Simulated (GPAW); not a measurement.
TiTe in GPAW: the effect of target pressure

The system is TiTe.

```
CELL_PARAMETERS angstrom
3.84200 0.00000 0.00000
-1.92100 3.32727 0.00000
0.00000 0.00000 6.40300
ATOMIC_POSITIONS crystal
Te 0.66667 0.33333 0.75000
Te 0.33333 0.66667 0.25000
Ti 0.00000 0.00000 0.50000
Ti 0.00000 0.00000 0.00000
```

Alike in all runs:

* Program: GPAW 26.7.0
* Task: relaxation of cell and atoms
* Functional: PBEsol
* Potentials or basis: PAW data sets generated in the run's folder for this functional
* Cutoff: 600 eV
* Basis: pw
* k mesh: 6 × 6 × 3
* Occupations: fermi-dirac, width 0.05 eV
* Spin: no spin polarisation

Each run relaxes the cell or the atoms first.

```csv
target pressure,target pressure,relaxed volume (Å³/atom)
0 GPa,-,?
2 GPa,2 GPa,19.87
5 GPa,5 GPa,19.35
10 GPa,10 GPa,18.62
20 GPa,20 GPa,17.48
30 GPa,30 GPa,16.61
```

What does the run with target pressure 0 GPa give?

Relaxed volume 20.27 Å³/atom.

Worked out: In Murnaghan's law V^(-B') rises as a straight line in P. The other rows fit best with B' = 3.9, V0 = 20.26 Å³/atom and B0 = 100 GPa, which gives 20.26 Å³/atom at 0 GPa, against the run's 20.27.

Caveats: the real-space grid changes only in steps as the cell moves; the volume moved by over 15 % at a fixed basis, so the end points are rough (some runs).

Cost: 6 timed runs behind this (PBEsol cell relaxation; inputs of 4 atoms) took 4.3 to 5.9 min of wall time each (median 5.2 min), on one thread of Arm Neoverse V1. The hosts were shared with other jobs, which can slow a run.
